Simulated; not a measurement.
# Li2S with nitrogen replacing S, one structure, two calculations

Cell: a supercell of Li2S (antifluorite type, Fm-3m) built from an entry of the Crystallography Open Database (COD), with the ions relaxed around the defect (PBE).

Space group Fm-3m (No. 225); a = 11.3780 Å.

```csv
site,Wyckoff,site symmetry,x,y,z
Li1,32f,.3m,0.1105,0.1105,0.1105
Li4,32f,.3m,0.6281,0.3719,0.3719
N,4a,m-3m,0.0000,0.0000,0.0000
S18,24d,m.mm,0.2500,0.2500,0.0000
S24,4b,m-3m,0.5000,0.5000,0.5000
```

One atom of each set is listed; the run and its k-mesh use a cell of 24 atoms with edges of 8.05, 8.05, 8.05 Å.

First run. Method: Kohn–Sham DFT, PBE, plane waves and PAW, scalar-relativistic, 420 eV cutoff, Γ-centred 3×3×3 k-points, Fermi–Dirac smearing 0.01 eV, cell charge -1.

```json
{"site": "Li1", "V_zz (10²¹ V/m²)": "-0.25", "η": "0.00"}
{"site": "Li4", "V_zz (10²¹ V/m²)": "0.022", "η": "0.00"}
{"site": "N", "V_zz (10²¹ V/m²)": "0.00", "η": "–"}
{"site": "S18", "V_zz (10²¹ V/m²)": "1.71", "η": "0.58"}
```

Second run. The same atoms and settings, except that the functional is r2SCAN and the cutoff is 500 eV.

Problem. What does the second run give?

Solution. 

```tsv
site	V_zz	η	change of V_zz
Li1	-0.26	0.00	-0.01
Li4	0.021	0.00	0.00
N	0.00	–	0.00
S18	1.64	0.55	-0.07
```

The largest change of V_zz is on S18, from 1.71 to 1.64. In per cent, |V_zz| changes by -4 on S (all sites that start above 0.5). Other sites without a gradient aren't listed.

The defect repeats with the cell of 24 atoms, so it feels its images: sites between two images don't show the values beside a lone defect, and zeros or small values of η there can come from the images' arrangement. The relaxation keeps the site symmetry m-3m of the start, so the impurity can't leave its site; a start off the site could end lower. A uniform background compensates the cell's charge. With these PAW files V_zz is typically within 2 to 3 % of all-electron values, but misses above 10 % occur on Li.

Two timed runs behind this (inputs of 24 atoms) took 29 s of wall time each, on one thread of Arm Neoverse V2. Launch command: `dft run input.yaml --threads 1 --pin off --max-ram 2560MiB --backend cpu --events-out ev --progress --plain --runs-dir out`. The hosts were shared, and the program was a development build.
